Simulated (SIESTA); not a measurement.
Here is a SIESTA 5.4.2 calculation.

Contents of LaBiO3.fdf:

```
SystemName                      LaBiO3
SystemLabel                     LaBiO3
NumberOfSpecies                 3
NumberOfAtoms                   10
%block ChemicalSpeciesLabel
  1  83 Bi
  2  57 La
  3   8 O
%endblock ChemicalSpeciesLabel

LatticeConstant                 1.0 Ang
%block LatticeVectors
     3.1358058636     1.8104583595     5.1210292003
    -3.1358058636     1.8104583595     5.1210292003
     0.0000000000    -3.6209167190     5.1210292003
%endblock LatticeVectors
AtomicCoordinatesFormat         Fractional
%block AtomicCoordinatesAndAtomicSpecies
     0.5079480000     0.5012430000     0.4975710000  1  Bi
     1.0031970000     0.9957960000     0.9986650000  1  Bi
     0.2246790000     0.2226340000     0.2107260000  2  La
     0.7177370000     0.7198510000     0.7288340000  2  La
     0.6012680000     0.3237320000     0.8794810000  3  O
     0.0971710000     0.3704570000     0.8270490000  3  O
     0.8249660000     0.0932750000     0.3751200000  3  O
     0.3216680000     0.8760070000     0.6028220000  3  O
     0.8724090000     0.5983120000     0.3202370000  3  O
     0.3640210000     0.8315050000     0.1005850000  3  O
%endblock AtomicCoordinatesAndAtomicSpecies

%block kgrid.MonkhorstPack
    5   0   0  0.0
    0   5   0  0.0
    0   0   5  0.0
%endblock kgrid.MonkhorstPack
XC.Functional                   GGA
XC.Authors                      PBEsol
PAO.BasisSize                   DZP
PAO.EnergyShift                 0.003 Ry
Mesh.Cutoff                     800 Ry
OccupationFunction              FD
ElectronicTemperature           0.05 eV
MaxSCFIterations                120
SCF.MustConverge                false
SCF.Mixer.Method                Pulay
SCF.Mixer.Weight                0.25
SCF.Mixer.History               8
SCF.DM.Tolerance                5.0e-05
SCF.H.Tolerance                 1.0e-03 eV
WriteForces                     true
Charge.Mulliken                 end
%block PAO.Basis
  Bi 4
  n=6 0 2
    5.772 0.000
  n=6 1 2
    8.065 0.000
  n=5 2 2
    3.889 0.000
  n=6 2 1
    8.065
  La 5
  n=5 0 2
    4.181 0.000
  n=6 0 2
    9.500 0.000
  n=5 1 2
    4.927 0.000
  n=6 1 1
    9.500
  n=5 2 2
    8.463 0.000
%endblock PAO.Basis
```

Potentials or basis: PseudoDojo 0.4 standard (PBEsol files), DZP (energy shift 0.003 Ry; two zetas on semicore shells).

Command:

```sh
$ siesta < LaBiO3.fdf > LaBiO3.out 2>&1
```

Task: Predict the pressure.

Result: 1.0 GPa.

Task: Estimate the largest force.

Result: 0.782 eV/Å.

Task: Estimate the band gap on the k mesh.

Result: 2.93 eV, indirect (least direct gap 3.14 eV).

Forces in eV/Å, atoms in the order of the input:
```
Bi  -0.149 -0.301 -0.707
Bi  -0.397 -0.046 -0.548
La  -0.051 -0.626  0.268
La   0.048  0.323  0.051
O    0.011  0.494 -0.047
O    0.113  0.181  0.159
O   -0.234  0.042  0.230
O    0.225  0.047 -0.009
O   -0.098  0.014  0.298
O    0.531 -0.128  0.306
```

Caveat: spin-orbit coupling is left out, which as a rule narrows the gap of such compounds by several tenths of an eV; an odd mesh through Γ misses points on the zone boundary, where band edges often lie; the basis of atomic orbitals isn't converged, which shifts pressures, moduli and gaps.

Time and hardware: the PBEsol single point behind this (10 atoms in its input) took 2.5 min on one thread of Intel Xeon 6975P-C (Granite Rapids). The host was shared with other jobs.
